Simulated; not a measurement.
**MgPd: computed DOS**

```cif
data_structure
_symmetry_space_group_name_H-M 'Pm-3m'
_symmetry_Int_Tables_number 221
_cell_length_a 3.1554
_cell_length_b 3.1554
_cell_length_c 3.1554
_cell_angle_alpha 90.000
_cell_angle_beta 90.000
_cell_angle_gamma 90.000
_cell_volume 31.42
loop_
_atom_site_label
_atom_site_type_symbol
_atom_site_symmetry_multiplicity
_atom_site_Wyckoff_symbol
_atom_site_fract_x
_atom_site_fract_y
_atom_site_fract_z
_atom_site_occupancy
Mg1 Mg 1 a 0.00000 0.00000 0.00000 1
Pd1 Pd 1 b 0.50000 0.50000 0.50000 1
```

The runs use the primitive cell with vectors (3.155, 0.000, 0.000), (0.000, 3.155, 0.000), (0.000, 0.000, 3.155) Å, to which the k mesh refers.

The structure is cubic, space group Pm-3m (No. 221). The conventional cell has a = 3.155 Å, b = 3.155 Å, c = 3.155 Å, α = 90.00°, β = 90.00°, γ = 90.00°. Around Mg (site symmetry m-3m) lie 8 Pd at 2.73 Å. Pd (site symmetry m-3m) has 8 Mg at 2.73 Å as nearest neighbours.

Structure from Materials Project entry mp-506 (possibly hypothetical), not relaxed further.

Spin polarisation is left out, and whether a magnetic state lies lower isn't shown here.

Theory: DFT, PBEsol, all-electron LAPW, scalar-relativistic.

Sampling and basis: a Γ-centred 13×13×13 k mesh, Fermi–Dirac smearing of 0.08 eV, basis error target 0.25 meV/atom, no spin polarisation.

Question: Which of the resolved shells contributes most within 0.3 eV of the Fermi level?

Answer: Pd 4d, with 21 % of all states there; Mg 3s follows with 9 %.

Question: Where is the centre of the filled Pd 4d states between -14 eV and the top of the filled states?

Answer: -3.10 eV from the Fermi level.

Question: Tabulate the density of states.

Answer: States per eV and cell, averaged over 0.6 eV, from -5.8 to 3.6 eV, with energies (bin centres) from the Fermi level; empty bins are left out. The partial columns, the largest 2 alone, are projections on Löwdin-orthogonalised atomic shells (those that the program's projection atoms carry: the occupied ones and, for some elements, an empty d or f shell; other empty shells have no column), summed over atoms of an element. Weights on diffuse s and p shells depend on that basis and aren't pure angular character.
```tsv
E (eV)	total	Pd 4d	Mg 3s
-5.6	0.41	0.08	0.30
-5.0	1.00	0.50	0.40
-4.4	1.47	1.12	0.29
-3.8	4.54	4.15	0.16
-3.2	2.85	2.74	0.02
-2.6	5.02	4.78	0.14
-2.0	2.44	2.11	0.21
-1.4	0.78	0.46	0.19
-0.8	0.40	0.10	0.13
-0.2	0.59	0.13	0.07
0.4	0.77	0.13	0.06
1.0	0.64	0.07	0.05
1.6	0.55	0.04	0.04
2.2	0.47	0.03	0.02
2.8	0.41	0.02	0.01
3.4	0.44	0.01	0.01
```

Time and hardware: the run behind this (2 atoms in its input) took 22 s of wall time on one thread of Intel Xeon 6975P-C (Granite Rapids). Launch command: `dft run input.yaml --threads 1 --pin off --max-ram 2048MiB --backend cpu --events-out ev --progress --plain --runs-dir out`. The host was shared, and the program was a development build.
